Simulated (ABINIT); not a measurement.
Runs of ABINIT 10.8.3 (patched build) on ScB2. Symmetry: P6/mmm, No. 191, hexagonal system. Conventional cell: a = 3.150 Å, b = 3.150 Å, c = 3.520 Å, α = 90.00°, β = 90.00°, γ = 120.00°. Sc (site symmetry 6/mmm) is surrounded by 12 B at 2.53 Å. B (site symmetry -6m2) is surrounded by 3 B at 1.82 Å. 

| task | level | potentials or basis | cell | k mesh | cutoff (eV) | bands in the sums | broadening (eV) | scissor shift (eV) | tensor components | cell freedom (optcell) | gap on the mesh (eV) | pressure (GPa) |
| --- | --- | --- | --- | --- | --- | --- | --- | --- | --- | --- | --- | --- |
| single point | PBEsol | PseudoDojo NC SR PBEsol v0.4.1 standard | as given | 8 × 8 × 6 | 952 | - | - | - | - | - | none | -5.1 |
| optical spectrum | PBEsol | PseudoDojo NC SR PBEsol v0.4.1 standard | as given | 12 × 12 × 8, shifted | 952 | 16 | 0.15 | 0 | [11, 33] | - | - | -4.9 |
| relaxation of cell and atoms | LDA | PseudoDojo NC SR LDA v0.4.1 standard | relaxed | 8 × 8 × 6 | 1061 | - | - | - | - | 2 | none | 0.0 |
| positron lifetime | LDA | JTH PAW LDA v2.0 | as given | 7 × 7 × 6 | 354 | - | - | - | - | - | none | (a) |

Alike in all rows: no spin polarisation; smearing fermi-dirac 0.05 eV.

Task: Fill in the values left out.

Result: (a) -9.7.

Caveats: the intraband (Drude) term is left out (some runs); spectra need much finer meshes, so this one isn't converged (some runs); the PAW basis is incomplete for the positron (some runs).

A k mesh can miss the band edges.

A gap of «none» marks a metal or a gap under the smearing width.

Not every run made on this cell is shown here.

Run times: 4 timed runs behind this (inputs of 3 atoms) needed 9 s to 3.3 min of wall time each, on one thread of various Arm Neoverse and Intel Xeon processors. Of these: PBEsol single point, 26 s; LDA cell relaxation, 3.3 min. Launch command of the longest: `abinit run.abi > log 2>&1`. Each time covers all that its run computed. The hosts were shared, so the times are rough.
